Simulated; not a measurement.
B2W under changes of volume

One of the cells (8.030 Å³/atom); the others are scaled copies at fixed shape and fractional positions:

```
W B
1.0
     3.02000    0.00000    0.00000
    -1.51000    2.61540    0.00000
     0.00000    0.00000    3.05000
W B
1 2
Direct
  0.00000 0.00000 0.00000
  0.66667 0.33333 0.50000
  0.33333 0.66667 0.50000
```

| Quantity | Value |
| --- | --- |
| Program | unnamed code |
| Functional | PBEsol |
| Potentials or basis | all-electron LAPW, scalar-relativistic |
| Cutoff | 314 eV (chosen from the basis error) |
| Basis error allowed | 0.001 eV/atom |
| k mesh | 10 × 10 × 9 |
| Occupations | fermi-dirac, width 0.05 eV |
| Spin | no spin polarisation |

| volume (Å³/atom) | energy over the lowest point (meV/atom) | pressure (GPa) |
| --- | --- | --- |
| 7.548 | ? | ? |
| 7.709 | 129.81 | 49.9 |
| 7.870 | 85.29 | 39.2 |
| 8.030 | 50.93 | 29.6 |
| 8.191 | 25.81 | 20.8 |
| 8.351 | 9.07 | 12.8 |
| 8.512 | 0.00 | 5.5 |

What does the run at 7.548 Å³/atom give?

Energy over the lowest point 185.52 meV/atom; pressure 61.6 GPa.

Worked out: A Birch-Murnaghan fit of order 3 (a polynomial in V^(-2/3)) to the other rows has its minimum at 8.64 Å³/atom, just outside them, with B0 = V·E''(V) = 352 GPa and B' = 3.8 at fixed shape and positions, which overstates the stiffness. It gives 185.51 meV/atom at 7.548 Å³/atom, against the run's 185.52, and -dE/dV = 61.3 GPa, against 61.6.

Energies are extrapolated to zero smearing.

Cost: 7 timed runs behind this (PBEsol single point; inputs of 3 atoms) needed 11 to 16 s of wall time each (median 13 s), on 2 threads of Arm Neoverse V1. Launch command: `dft run input.yaml --threads 2 --pin off --max-ram 8192MiB --backend cpu --events-out ev --progress --plain --runs-dir out`. The hosts were shared, and the program was a development build.
